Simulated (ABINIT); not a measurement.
A run of ABINIT 10.8.3 (patched build):

Contents of run.abi:

```
# Pseudopotentials
pp_dirpath "./"
pseudos "Mg.upf, O.upf"

# Structure
acell 3*1.0 Angstrom
rprim
     1.6223090000     0.9675900000     3.4587050000
    -1.6093140000     0.9329260000     3.4619290000
    -0.0235230000    -1.8417210000     3.4447260000
ntypat 2
znucl 12 8
natom 3
typat 1 2 2
xred
     0.0000000000     0.0000000000     0.0000000000
     0.5712140000     0.5712140000     0.5712140000
     0.4287860000     0.4287860000     0.4287860000
chkprim 0
chksymtnons 0
tolsym 1.0e-6

# Plane-wave basis
ecut 1142.878222 eV

# k points
kptopt 1
ngkpt 8 8 8
nshiftk 1
shiftk 0.0 0.0 0.0

# Exchange and correlation
ixc -116133

# Bands and occupations
nband 15
occopt 3
tsmear 0.05 eV

# SCF cycle
nstep 100
tolvrs 1.0e-10

# Output
iomode 3
prtwf 0
prtden 0
prteig 0
prtebands 0
enunit 2
```

Potentials or basis: PseudoDojo NC SR PBEsol v0.4.1 standard.

Launch:

```console
$ abinit run.abi > log 2>&1
```

Hardware: 1 thread of AMD EPYC 7R32 (Zen 2) (shared host).

Q: Estimate the wall time of this run.

A: Wall time 6.7 min on 1 thread of AMD EPYC 7R32 (Zen 2), with other jobs on the host, peak memory 0.24 GiB. Counts: scf iterations 10, mpi ranks 1, k points 260, bands 15, plane waves 2753.
